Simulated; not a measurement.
# NaAlGe: do energies and stresses tell the same story?

All numbers below come from DFT PBE, scalar-relativistic, plane waves, PAW.

Plane waves to 420 eV, a k mesh through Γ of 8×8×6 on the computed 6-atom cell and Gaussian smearing (0.10 eV); no spin polarisation.

Relaxed cell: P4/nmm, a = 4.189 Å, b = 4.189 Å, c = 7.425 Å, α = 90.00°, β = 90.00°, γ = 90.00°, 6 atoms in the primitive cell. Whether it is the stable form of this composition wasn't checked.

Energies at zero smearing and pressures from the stress tensor, at volumes with shape and atoms relaxed:
```csv
V (Å³/atom),E − E(first) (meV/atom),P (GPa)
19.111,0.00,6.32
19.763,-21.43,4.31
20.415,-35.43,2.63
21.066,-43.16,1.21
21.718,-45.64,0.02
22.369,-43.75,-0.95
23.021,-38.27,-1.75
23.889,-26.73,-2.49
```

Task: Check P = −dE/dV between neighbouring volumes, and get the bulk modulus from the pressures alone.

Result: With 1 eV/Å³ = 160.2 GPa:
| middle V (Å³/atom) | −ΔE/ΔV (GPa) | mean P (GPa) |
| --- | --- | --- |
| 19.437 | 5.270 | 5.315 |
| 20.089 | 3.443 | 3.469 |
| 20.740 | 1.900 | 1.920 |
| 21.392 | 0.611 | 0.619 |
| 22.043 | -0.464 | -0.464 |
| 22.695 | -1.348 | -1.351 |
| 23.455 | -2.129 | -2.120 |

The two differ by 0.05 GPa at most. The mean of two end pressures misses the average over a step by about ΔV² P″/12, up to 0.03 GPa here; with that taken off 0.02 GPa remains. Around V = 21.718 Å³/atom, the two neighbours give B = −V ΔP/ΔV = 21.718 × 2.17 / 1.303 = 36.1 GPa, against B0 = 34.9 GPa from the Birch–Murnaghan fit of the energies.

Wall times with 6 atoms in the input, where recorded: PBE fixed-volume relaxation (7 runs), 50 to 91 s each; PBE cell relaxation, 91 s; PBE single point, 1.7 min. They ran on one thread (processor not recorded). Each time covers all that its run computed. The program was a development build.
